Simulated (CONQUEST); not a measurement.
The system is Au.

```
Au
1.0
     2.87792    0.00000    0.00000
     0.00000    2.87792    0.00000
     0.00000    0.00000    4.07000
Au
2
Direct
  0.00000 0.00000 0.00000
  0.50000 0.50000 0.50000
```

| Property | Result |
| --- | --- |
| Program | CONQUEST 1.3 |
| Task | single point |
| Functional | PBE |
| Potentials or basis | PseudoDojo NC PBE, SZP, grid cutoff 120 Ha |
| k mesh | 9 × 9 × 7 |
| Occupations | fermi-dirac, width 0.05 eV |
| Spin | no spin polarisation |

On this cell: pressure 14.9 GPa; largest force zero by symmetry; band gap on the k mesh none (metal or under the smearing width).

The same run follows on a disturbed copy (atoms of the box moved at random, drawn with an rms of 0.05 Å):

```
Au
1.0
     2.87792    0.00000    0.00000
     0.00000    2.87792    0.00000
     0.00000    0.00000    4.07000
Au
2
Direct
  0.99110 0.99928 0.00684
  0.49616 0.49660 0.50360
```

**Question.** What changes?

**Answer.** The energy (extrapolated to zero smearing) moves by +1.2 meV/atom; pressure 15.1 GPa; largest force 0.175 eV/Å; band gap on the k mesh none (metal or under the smearing width).

Forces in eV/Å, atoms in the order of the input:
```
Au   0.067 -0.030 -0.159
Au  -0.047  0.040  0.133
```

The forces don't sum to zero, so they hold noise of the program's grid.

Caveats: the atomic basis is small; the basis of atomic orbitals isn't converged, which shifts pressures, moduli and gaps; the run breaks the cell's symmetry a little (some runs).

Two timed runs behind this (PBE single point) took 19 s of wall time each, on one thread of AMD EPYC 9R45 (Zen 5). Launch command: `Conquest`. The hosts were shared with other jobs.
